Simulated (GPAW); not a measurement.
**AlGaN2 in GPAW: convergence with k mesh**

The system is AlGaN2.

```
CELL_PARAMETERS angstrom
3.14528 0.00000 0.00000
-1.57264 2.72389 0.00000
0.00000 0.00000 5.09689
ATOMIC_POSITIONS crystal
Ga 0.66667 0.33333 0.49717
Al 0.00000 0.00000 0.99926
N 0.00000 0.00000 0.62816
N 0.66667 0.33333 0.11180
```

The cell comes from a database or a generator and needn't be the stable form of this composition.

- Program: GPAW 26.7.0
- Task: convergence study
- Functional: PBEsol
- Potentials or basis: PAW data sets generated in the run's folder for this functional
- Cutoff: 800 eV
- Basis: pw
- k mesh: 2 × 2 × 1
- Occupations: fermi-dirac, width 0.05 eV
- Spin: no spin polarisation

These are the settings of the first run; the series varies k mesh, with any setting tied to it.

Hardware: 1 thread of AMD EPYC 9R45 96-Core Processor (Zen 5) (shared host).

Problem. The values tried are 2 × 2 × 1, 3 × 3 × 2, 4 × 4 × 2, 5 × 5 × 3, 6 × 6 × 4, 7 × 7 × 4, 9 × 9 × 5, 11 × 11 × 6, 13 × 13 × 7, loosest first. From which on does the largest force stay within 0.005 eV/Å of the tightest run that finished?

Solution. From 5 × 5 × 3 on.

```
     k mesh  energy less the tightest run, at zero smearing (meV/atom)  pressure (GPa)  largest force (eV/Å)  gap on the mesh (eV)  SCF cycles  CPU time (s)  peak memory (GiB)
  2 × 2 × 1                                                     271.28            4.34                 0.848                 2.775          11           3.1               0.15
  3 × 3 × 2                                                      64.25            5.12                 0.377                 2.875          11           4.2               0.16
  4 × 4 × 2                                                      13.65            4.91                 0.339                 2.907          11           4.8               0.16
  5 × 5 × 3                                                       3.44            4.91                 0.337                 2.915          11           5.8               0.16
  6 × 6 × 4                                                       0.78            4.92                 0.334                 2.919          11           9.1               0.18
  7 × 7 × 4                                                       0.22            4.92                 0.334                 2.919          11            10               0.18
  9 × 9 × 5                                                       0.03            4.93                 0.334                 2.920          11            16               0.21
11 × 11 × 6                                                       0.00            4.93                 0.334                 2.920          11            25               0.25
13 × 13 × 7                                                       0.00            4.93                 0.334                 2.920          11            36               0.31
```

Against the tightest run, the energy stays within 1 meV/atom from 6 × 6 × 4 on; the pressure stays within 0.1 GPa from 4 × 4 × 2 on; the gap on the mesh stays within 0.01 eV from 5 × 5 × 3 on. Meshes of other sizes hit other points, so gaps and Fermi surfaces needn't settle smoothly. The tightest run that finished is the yardstick and may itself not be fully converged.

Caveat, for the tightest run too: an odd mesh through Γ misses points on the zone boundary, where band edges often lie.
